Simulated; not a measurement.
Choice of functional: GaIr

```
CELL_PARAMETERS angstrom
3.00400 0.00000 0.00000
0.00000 3.00400 0.00000
0.00000 0.00000 3.00400
ATOMIC_POSITIONS crystal
Ga 0.00000 0.00000 0.00000
Ir 0.50000 0.50000 0.50000
```

Atom numbers follow the list: Ga1, Ir2.

The conventional cell has a = 3.004 Å, b = 3.004 Å, c = 3.004 Å, α = 90.00°, β = 90.00°, γ = 90.00°. Around Ga (atom 1) lie 8 Ir at 2.60 Å. Around Ir (atom 2) lie 8 Ga at 2.60 Å.

The geometry is COD entry 1523837, unchecked; take it as a test cell.

No spin–orbit coupling, which matters for the heavy atoms here.

One fixed cell is solved with several functionals by LAPW (all electrons), scalar-relativistically. A positive pressure means that the functional wants a larger cell.

Settings: a Γ-centred 12×12×12 k mesh, Fermi–Dirac smearing of 0.05 eV, basis error target 0.25 meV/atom, no spin polarisation.

| setting | P (GPa) | lowest level at Γ above −25 eV, from the valence-band top or, without a gap, the Fermi level (eV) |
| --- | --- | --- |
| PBE | 12.95 | -15.71 |
| LDA | -1.39 | -15.72 |
| PBEsol | 4.04 | -15.64 |
| r²SCAN | 5.62 | -16.42 |

Time and hardware: 4 timed runs behind this (inputs of 2 atoms) took 14 to 37 s of wall time each, on one thread of AMD EPYC 9R45 (Zen 5), where recorded. Launch command: `dft run input.yaml --threads 1 --pin off --max-ram 2048MiB --backend cpu --events-out ev --progress --plain --runs-dir out`. Some hosts were shared with other jobs. The program was a development build.
